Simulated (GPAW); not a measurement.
Crystal: Mo2SeS3.

```
CELL_PARAMETERS angstrom
3.21728 0.00000 0.00000
-1.60864 2.78625 0.00000
0.00000 0.00000 13.09157
ATOMIC_POSITIONS crystal
Mo 0.00000 0.00000 0.25673
Mo 0.33333 0.66667 0.74772
Se 0.33333 0.66667 0.12667
S 0.33333 0.66667 0.37353
S 0.00000 0.00000 0.62992
S 0.00000 0.00000 0.86545
```

The cell comes from a database or a generator and needn't be the stable form of this composition.

Base run:

* Program: GPAW 26.7.0
* Functional: LDA
* Potentials or basis: the program's PAW data sets (release 1.2.1) made for this functional
* Cutoff: 600 eV
* Basis: pw
* k mesh: 6 × 6 × 2
* Occupations: fermi-dirac, width 0.05 eV
* Spin: no spin polarisation

Its results: band gap on the k mesh 0.77 eV, indirect (least direct gap 1.17 eV); pressure -6.0 GPa; largest force 0.387 eV/Å.

Q: The run is repeated on the same cell with these changes: functional from LDA to PBEsol; potentials or basis from the program's PAW data sets (release 1.2.1) made for this functional to PAW data sets generated in the run's folder for this functional. What comes out?

A: Band gap on the k mesh 0.78 eV, indirect (least direct gap 1.17 eV); pressure -3.2 GPa; largest force 0.155 eV/Å.

Caveats: this functional lacks dispersion, which binds the layers, so the pressure and a relaxed spacing across them are unreliable (some runs).

Wall-clock times with 6 atoms in the input: PBEsol band structure, 4.7 min; LDA band structure, 4.9 min. They ran on one thread of Arm Neoverse V1. The times give a sense of scale, and aren't a controlled comparison. The hosts were shared with other jobs.
